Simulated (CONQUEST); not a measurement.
Te2W:

```
W Te
1.0
     3.49600    0.00000    0.00000
     0.00000    6.28200    0.00000
     0.00000    0.00000   14.07000
W Te
4 8
Direct
  0.00000 0.90050 0.50000
  0.50000 0.09950 0.00000
  0.50000 0.54140 0.51490
  0.00000 0.45860 0.01490
  0.50000 0.80020 0.36000
  0.00000 0.19980 0.86000
  0.00000 0.85170 0.11070
  0.50000 0.14830 0.61070
  0.50000 0.35590 0.15510
  0.00000 0.64410 0.65510
  0.00000 0.29410 0.40350
  0.50000 0.70590 0.90350
```

- Program: CONQUEST 1.3
- Task: single point
- Functional: PBE
- Potentials or basis: PseudoDojo NC PBE, DZP, grid cutoff 120 Ha
- k mesh: 8 × 5 × 2
- Occupations: fermi-dirac, width 0.05 eV
- Spin: no spin polarisation

On this cell: pressure 5.6 GPa; largest force 0.836 eV/Å; band gap on the k mesh none (metal or under the smearing width).

The same run follows on a disturbed copy (atoms moved at random, drawn with an rms of 0.05 Å):

```
CELL_PARAMETERS angstrom
3.49600 0.00000 0.00000
0.00000 6.28200 0.00000
0.00000 0.00000 14.07000
ATOMIC_POSITIONS crystal
W 0.00138 0.89917 0.50078
W 0.49299 0.09836 0.00407
W 0.49523 0.54773 0.51328
W 0.99382 0.45828 0.01520
Te 0.51084 0.79535 0.36020
Te 0.99743 0.20225 0.86123
Te 0.00458 0.85244 0.11092
Te 0.49060 0.15726 0.60894
Te 0.49149 0.35077 0.15430
Te 0.00075 0.65159 0.65207
Te 0.00522 0.29975 0.40432
Te 0.50381 0.70699 0.90242
```

What does the disturbed cell give?

The energy (extrapolated to zero smearing) moves by +19.1 meV/atom; pressure 6.8 GPa; largest force 1.745 eV/Å; band gap on the k mesh none (metal or under the smearing width).

Forces on the atoms (eV/Å):
```
W    0.064  1.215 -0.945
W    0.259 -0.249 -1.435
W    0.254 -0.726  0.420
W    0.082  0.276  0.046
Te  -0.231  0.597 -1.206
Te  -0.054 -0.286 -0.588
Te  -0.227 -0.274  0.651
Te   0.212 -0.298  0.556
Te   0.111  0.537  1.462
Te  -0.145 -0.410  1.690
Te  -0.157 -0.376 -0.525
Te  -0.166  0.018 -0.110
```

Stress tensor (GPa, compression positive):
```
 5.54  0.15  0.41
 0.15  6.64 -0.40
 0.41 -0.40  8.14
```

Caveats: the basis of atomic orbitals isn't converged, which shifts pressures, moduli and gaps; this functional lacks dispersion, which binds the layers, so the pressure and a relaxed spacing across them are unreliable (some runs).

Time and hardware: of two timed runs behind this (PBE single point), the shorter took 4.4 min of wall time and the longer 4.7 min, on one thread of Intel Xeon Platinum 8559C (Emerald Rapids). Launch command: `OMP_NUM_THREADS=1 Conquest`. The hosts were shared with other jobs.
